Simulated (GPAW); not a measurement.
**Ti3Al: relaxation of cell and atoms with PBEsol**

Ti3Al:

```
Ti Al
1.0
     0.00000    3.23178    3.23178
     3.23178    0.00000    3.23178
     3.23178    3.23178    0.00000
Ti Al
3 1
Direct
  0.00000 0.00000 0.00000
  0.25000 0.25000 0.25000
  0.75000 0.75000 0.75000
  0.50000 0.50000 0.50000
```

The cell comes from a database or a generator and needn't be the stable form of this composition.

```json
{
 "Program": "GPAW 26.7.0",
 "Task": "relaxation of cell and atoms",
 "Functional": "PBEsol",
 "Potentials or basis": "PAW data sets generated in the run's folder for this functional",
 "Cutoff": "600 eV",
 "Basis": "pw",
 "k mesh": "7 × 7 × 7",
 "Occupations": "fermi-dirac, width 0.05 eV",
 "Spin": "no spin polarisation",
 "Target pressure": "2 GPa",
 "Maxiter": "150",
 "Optimizer": "BFGS",
 "Fmax": "0.02 eV/Å",
 "Max steps": "60",
 "Convergence": "density=1e-05 forces=0.0001"
}
```

```yaml
Relaxed_volume: 15.88 Å³/atom
Relaxed_cell: a = 4.478 Å, b = 4.478 Å, c = 4.478 Å, α = 60.00°, β = 60.00°, γ = 60.00°
Space_group_after_relaxing_to_0.05_Å: Fm-3m (No. 225)
Energy_change_on_relaxing_the_enthalpy_is_what_falls: -6.7 meV/atom
Ionic_steps: 4
Pressure_after_relaxing: 2.0 GPa
Band_gap_on_the_k_mesh: none (metal or under the smearing width)
```

Step by step:
```csv
step,energy change (eV),largest force (eV/Å),pressure (GPa),volume (Å³)
1,0.0000,0.0000,-5.07,67.51
2,-0.0137,0.0000,-4.24,66.97
3,-0.0236,0.0000,2.38,63.31
4,-0.0270,0.0000,1.98,63.51
```

Final structure:
```
Ti Al
1.0
     0.00000    3.16665    3.16665
     3.16665    0.00000    3.16665
     3.16665    3.16665    0.00000
Ti Al
3 1
Direct
  0.00000 0.00000 0.00000
  0.25000 0.25000 0.25000
  0.75000 0.75000 0.75000
  0.50000 0.50000 0.50000
```

Levels at points of the mesh, in eV from the Fermi level:
| k point | band 16 | band 17 | band 18 | band 19 | band 20 | band 21 | band 22 | band 23 | band 24 | band 25 |
| --- | --- | --- | --- | --- | --- | --- | --- | --- | --- | --- |
| (0.00, 0.00, 0.00) | -1.80 | -1.80 | -1.80 | 0.03 | 0.03 | 0.03 | 2.41 | 2.41 | 2.41 | 3.12 |

Run time: 2.3 min on 1 thread of Arm Neoverse V2, with other jobs on the host, peak memory 0.23 GiB.

Caveat: the real-space grid changes only in steps as the cell moves.
